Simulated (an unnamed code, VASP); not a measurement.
**One calculation of ZrO2, two programs**

INCAR

```
PREC = Accurate
ENCUT = 520
EDIFF = 1E-7
ISMEAR = -1
SIGMA = 0.05
LREAL = False
LASPH = True
NELM = 100
ALGO = Normal
ISIF = 2
LWAVE = False
LCHARG = False
GGA = PE
NBANDS = 60
```

File KPOINTS:

```
regular mesh
0
Gamma
  5 5 5
```

Contents of POSCAR:

```
ZrO2
1.0
    5.1526229318      0.0000000000      0.0000000000
    0.0000000000      4.9645423990      0.0000000000
    0.0000000000      0.0000000000      4.9733586739
Zr O
4 8
Direct
    0.5300000000      0.7330000000      0.2500000000
    0.4700000000      0.2670000000      0.7500000000
    0.0300000000      0.2670000000      0.2500000000
    0.9700000000      0.7330000000      0.7500000000
    0.7290000000      0.4630000000      0.5000000000
    0.2710000000      0.5370000000      0.0000000000
    0.2290000000      0.5370000000      0.5000000000
    0.7710000000      0.4630000000      0.0000000000
    0.8610000000      0.9320000000      0.3940000000
    0.1390000000      0.0680000000      0.8940000000
    0.3610000000      0.0680000000      0.3940000000
    0.6390000000      0.9320000000      0.8940000000
```

File input.yaml:

```yaml
crystal:
  lattice:
    - [5.1526229318, 0.0, 0.0]
    - [0.0, 4.964542399, 0.0]
    - [0.0, 0.0, 4.9733586739]
  atoms:
    - { symbol: Zr, position: [0.53, 0.733, 0.25] }
    - { symbol: Zr, position: [0.47, 0.267, 0.75] }
    - { symbol: Zr, position: [0.03, 0.267, 0.25] }
    - { symbol: Zr, position: [0.97, 0.733, 0.75] }
    - { symbol: O, position: [0.729, 0.463, 0.5] }
    - { symbol: O, position: [0.271, 0.537, 0.0] }
    - { symbol: O, position: [0.229, 0.537, 0.5] }
    - { symbol: O, position: [0.771, 0.463, 0.0] }
    - { symbol: O, position: [0.861, 0.932, 0.394] }
    - { symbol: O, position: [0.139, 0.068, 0.894] }
    - { symbol: O, position: [0.361, 0.068, 0.394] }
    - { symbol: O, position: [0.639, 0.932, 0.894] }
hamiltonian:
  xc: pbe
  pseudopotentials: { kind: paw }
kpoints:
  mp_grid: { grid: [5, 5, 5] }
scf:
  occupations: { method: fermi_dirac, width: 0.05 }
output:
  forces: true
  stress: true
  eigenvalues: true
```

Change from the starting cell: volume scaled by 0.94.

Alike in both runs: task single point; functional PBE; k mesh 5 × 5 × 5; occupations fermi-dirac, width 0.05 eV; no spin polarisation.

|  | VASP | unnamed code |
| --- | --- | --- |
| version | VASP 6.6.1 | unnamed code |
| potentials or method | VASP PAW PBE potentials, release 64 (Zr_sv, O) | unnamed-code PAW |
| plane-wave cutoff (eV) | 520 | 420 |
| valence electrons in the cell | 96 | 96 |

|  | VASP | unnamed code | unnamed code less VASP |
| --- | --- | --- | --- |
| gap on the k mesh at the Fermi level (eV) | 4.11 | 4.11 | +0.006 |
| least direct gap on the mesh (eV) | 4.29 | 4.30 | +0.008 |
| pressure (GPa) | 24.6 | 24.1 | -0.47 |
| largest component of the traceless stress (GPa) | 0.38 | 0.42 | +0.032 |
| rms of the force components (eV/Å) | 0.177 | 0.174 | -0.0029 |

Atom by atom the forces differ by 0.008 eV/Å (rms over components).

Caveats: an odd mesh through Γ misses points on the zone boundary, where band edges often lie (VASP); odd divisions of the mesh miss points on the zone boundary, where band edges often lie, so the gap on the mesh can be too wide (unnamed code); the pressure holds a Pulay correction of +0.8 GPa for the finite cutoff (unnamed code).

Cost of the runs:

|  | VASP | unnamed code |
| --- | --- | --- |
| wall time | not given | 6.2 s |
| run on | 1 core | 4 threads |
| processor | Intel Xeon 6975P-C (Granite Rapids) | Arm Neoverse V1 |
| launch command | `mpirun -np 1 vasp_std > vasp.out` | `dft run input.yaml --threads 4 --pin off --max-ram 11264MiB --backend cpu --events-out ev --progress --plain --runs-dir out` |

Each run was timed once on a host shared with other jobs, which can slow it. A run may also have computed things that aren't shown. The unnamed code was a development build.
